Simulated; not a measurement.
# Fe2Si (P-3m1): zero-pressure volume and bulk modulus with BLYP + D3(BJ)

The task here is to estimate one member of a computed series from the others.

Computed with an electronic-structure code (DFT BLYP + D3(BJ), scalar-relativistic, plane waves, PAW, unless a step's input says otherwise).

1 further run of the same task is left out (set aside as unsound or not needed). Runs told in other sessions of the task aren't counted.

**The starting structure**

Symmetry: P-3m1, No. 164, trigonal system. The conventional cell has a = 4.070 Å, b = 4.070 Å, c = 5.040 Å, α = 90.00°, β = 90.00°, γ = 120.00°. Fe (site symmetry -3m) is surrounded by 8 Fe at 2.52 Å and 6 Si at 2.82 Å. Around Fe (site symmetry -3m) lie 8 Fe at 2.52 to 2.84 Å and 6 Si at 2.54 Å. Fe (site symmetry 3m) has 5 Si at 2.44 to 2.55 Å and 3 Fe at 2.52 Å in its first shell of neighbours. Si (site symmetry 3m) is surrounded by 11 Fe at 2.44 to 2.82 Å.

Structure file:

```
CELL_PARAMETERS angstrom
4.06987 0.00000 0.00000
-2.03494 3.52461 0.00000
0.00000 0.00000 5.04043
ATOMIC_POSITIONS crystal
Fe 0.00000 0.00000 0.00000
Fe 0.00000 0.00000 0.50000
Fe 0.33333 0.66667 0.81731
Fe 0.66667 0.33333 0.18269
Si 0.33333 0.66667 0.31081
Si 0.66667 0.33333 0.68919
```

An earlier run on this cell at PBE gave -19.29 GPa at 12.051 Å³/atom (6×6×6 mesh), metallic, spin moments in the atoms' spheres Fe 2.72, 0.76, 0.98; Si -0.06 μB. The cell is stretched at this level.

The first run:

File input.yaml:

```yaml
crystal:
  lattice:
    - [4.0698740117, 0.0, 0.0]
    - [-2.0349370059, 3.5246142844, 0.0]
    - [0.0, 0.0, 5.0404273463]
  atoms:
    - { symbol: Fe, position: [0.0, 0.0, 0.0], spin: 3.0 }
    - { symbol: Fe, position: [0.0, 0.0, 0.5], spin: 0.84 }
    - { symbol: Fe, position: [0.3333333333, 0.6666666667, 0.817307867], spin: 1.07 }
    - { symbol: Fe, position: [0.6666666667, 0.3333333333, 0.182692133], spin: 1.07 }
    - { symbol: Si, position: [0.3333333333, 0.6666666667, 0.3108122012] }
    - { symbol: Si, position: [0.6666666667, 0.3333333333, 0.6891877988] }
basis:
  ecutwfc: 420
  ecutrho_ratio: 4
kpoints:
  mp_grid: { grid: [6, 6, 6] }
hamiltonian:
  xc: blyp
  dispersion: d3bj
scf:
  occupations: { method: gaussian, width: 0.05 }
output:
  forces: true
  stress: true
  eigenvalues: true
  populations: true
magnetization:
  spin_polarized: true
relax:
  f_tol: 0.02
  max_steps: 40
  cell: { stress_tol: 0.2, fix: [volume] }
checkpoint:
  read: start.run
  write: ck
  compress: false
  write_wavefunctions: false
  write_every: 100000
```

start.run holds the state of a PBE run on this cell.

Started as:

```bash
$ dft run input.yaml --threads 4 --pin off --max-ram 8192MiB --backend cpu --events-out ev --progress --plain --runs-dir out
```

Among the steps run: At the given cell; Stepping to 10.846 Å³/atom; Stepping to 10.413 Å³/atom; Stepping to 10.460 Å³/atom; Volume × 0.98 of the new zero; Volume × 1.02 of the new zero; Volume × 0.96 of the new zero; Volume × 1.04 of the new zero.

One of the session's tables, all rows but one given; the rest of the session is left out.

It belongs to the step «Energy and pressure against volume». 

```
volume (Å³/atom)  energy (meV/atom)  pressure (GPa)
          10.042              13.76           11.01
          10.251               3.27            5.18
          10.460               0.00           -0.01
          10.669                  ?               ?
          10.879              11.84           -8.72
```

**Question.** Estimate the row for volume (Å³/atom) = 10.669.

Worked estimate for «energy (meV/atom)». A straight line through the neighbours (10.460, 0.00) and (10.879, 11.84) gives 0.00 + (11.84 − 0.00) × (10.669 − 10.460) / (10.879 − 10.460) = 5.91; a parabola fitted to 3 rows on both sides gives 2.84.

As computed: energy (meV/atom): 3.08; pressure (GPa): -4.60. In «energy (meV/atom)» the line misses by +2.83 and the parabola by -0.24.

Timing: 9 of the runs behind this (inputs of 6 atoms) took 16 to 44 s of wall time each (median 22 s), on 4 threads of Arm Neoverse V1. Of these: PBE fixed-volume relaxation, 44 s. The hosts were shared with other jobs. The program was a development build.
